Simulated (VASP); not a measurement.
HfS2:

```
Hf S
1.0
     3.63966    0.00000    0.00000
    -1.81983    3.15204    0.00000
     0.00000    0.00000    6.05556
Hf S
1 2
Direct
  0.00000 0.00000 0.00000
  0.33333 0.66667 0.23605
  0.66667 0.33333 0.76395
```

The cell is a database's computed one.

| Property | Result |
| --- | --- |
| Program | VASP 6.6.1 |
| Task | relaxation of cell and atoms |
| Functional | PBE |
| Dispersion | D3 |
| Potentials or basis | VASP PAW PBE potentials, release 64 (Hf_pv, S) |
| Cutoff | 600 eV |
| k mesh | 8 × 8 × 5 |
| Occupations | fermi-dirac, width 0.05 eV |
| Spin | no spin polarisation |

At the start: pressure -0.1 GPa; volume 23.16 Å³/atom.

Question: Where does the relaxation end?

Answer: Over 12 steps the energy falls by 3.8 meV/atom and the volume is 22.22 Å³/atom (-4.1 %); space group P-3m1 (No. 164, to 0.05 Å).

Step by step:
```
step  energy change (eV)  largest force (eV/Å)  pressure (GPa)  volume (Å³)
   1              0.0000                0.1930           -0.12        69.47
   2             -0.0033                0.0874           -0.36        69.30
   3             -0.0041                0.0011           -0.56        69.17
   4             -0.0054                0.0727            0.26        68.33
   5             -0.0054                0.0649            0.19        68.42
   6             -0.0072                0.0573            0.17        68.10
   7             -0.0107                0.0330            0.17        67.16
   8             -0.0073                0.0200            0.33        65.27
   9             -0.0112                0.0332            0.22        66.69
  10             -0.0112                0.0277            0.25        66.52
  11             -0.0100                0.1085           -0.76        67.10
  12             -0.0113                0.0038            0.00        66.65
```

Final structure:
```
Hf S
1.0
     3.61981    0.00000    0.00000
    -1.80991    3.13485    0.00000
     0.00000    0.00000    5.87335
Hf S
1 2
Cartesian
  0.0000 0.0000 0.0000
  0.0000 2.0899 1.4492
  1.8099 1.0449 4.4241
```

The PBE+D3 cell relaxation behind this (3 atoms in its input) needed 2.7 min on one MPI rank of Intel Xeon 6975P-C (Granite Rapids). The command was `mpirun -np 1 vasp_std > vasp.out`. The host was shared with other jobs.
